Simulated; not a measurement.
**Debugging a calculation of CoSn$_{2}$**

Someone meant to compute CoSn$_{2}$ with PBE, plane waves and PAW and wrote this input.

```yaml
crystal:
  lattice:
    - [-3.1825, 3.1825, 2.7285]
    - [3.1825, -3.1825, 2.7285]
    - [3.1825, 3.1825, -2.7285]
  atoms:
    - { symbol: Co, position: [0.25, 0.25, 0.0] }
    - { symbol: Co, position: [0.75, 0.75, 0.0] }
    - { symbol: Sn, position: [0.658, 0.158, 0.816] }
    - { symbol: Sn, position: [0.158, 0.342, 0.5] }
    - { symbol: Sn, position: [0.342, 0.842, 0.184] }
    - { symbol: Sn, position: [0.842, 0.658, 0.5] }
basis:
  ecutwfc: 420
kpoints:
  mp_grid: { grid: [8, 8, 8] }
hamiltonian:
  xc: pbe
  hubbard: { sites: [{ species: Fe, l: d, u_eff: 4.0 }] }
scf:
  occupations: { method: gaussian, width: 0.1 }
output:
  forces: true
  stress: true
  eigenvalues: true
```

Command:

```bash
dft run input.yaml --threads 1 --pin off --max-ram 2560MiB --backend cpu --events-out ev --progress --plain --runs-dir out
```

Output, shortened:

```text
Error: inconsistent input (hamiltonian.hubbard.sites[].species, crystal.atoms): hamiltonian.hubbard: Fe is not a species of this cell
```

Question: Why did this happen?

Answer: The fault is a Hubbard U on a species that isn't in the cell. The entry names no atom of the cell. The cure is the entry removed.

The change to the input:

```diff
 hamiltonian:
-  hubbard: { sites: [{ species: Fe, l: d, u_eff: 4.0 }] }
```

The mended run converges, with a largest force of 0.855 eV/Å, a pressure of 1.00 GPa.

The mended run took 12 s on 1 thread of Intel(R) Xeon(R) 6975P-C (Granite Rapids), on a shared host, peak memory 0.56 GiB.